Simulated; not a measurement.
# CaSi2: computed properties

The calculation used an electronic-structure code, DFT PBE, scalar-relativistic, plane waves, PAW.

Settings: cutoff 420 eV, Γ-centred mesh 12×12×10 on the computed 3-atom cell, Gaussian smearing of 0.10 eV; no spin polarisation.

The structure is relaxed at this level of theory with its symmetry kept. Whether it is the stable form of this composition wasn't checked.

```
Ca Si
1.0
     3.89385    0.00000    0.00000
    -1.94693    3.37218    0.00000
     0.00000    0.00000    4.92918
Ca Si
1 2
Direct
  0.00000 0.00000 0.00000
  0.33333 0.66667 0.41347
  0.66667 0.33333 0.58653
```

**Question.** Formation energy from the elements' standard states (uncorrected)?

**Answer.** -0.366 eV/atom.

**Question.** Density of states at the Fermi level?

**Answer.** 0.53 states/eV per cell.

**Question.** Bulk modulus?

**Answer.** 55 GPa.

**Question.** Its pressure derivative?

**Answer.** 3.3.

**Question.** Bader charges (e)?

**Answer.** Ca (1 in the cell) 1.31, Si (2 in the cell) -0.65.

Run times: 11 of the runs behind this took 1.4 to 58 s of wall time each (median 22 s), on one thread of Arm Neoverse V1 or Intel Xeon Platinum 8559C (Emerald Rapids), where recorded. Some hosts were shared, and the program was a development build.
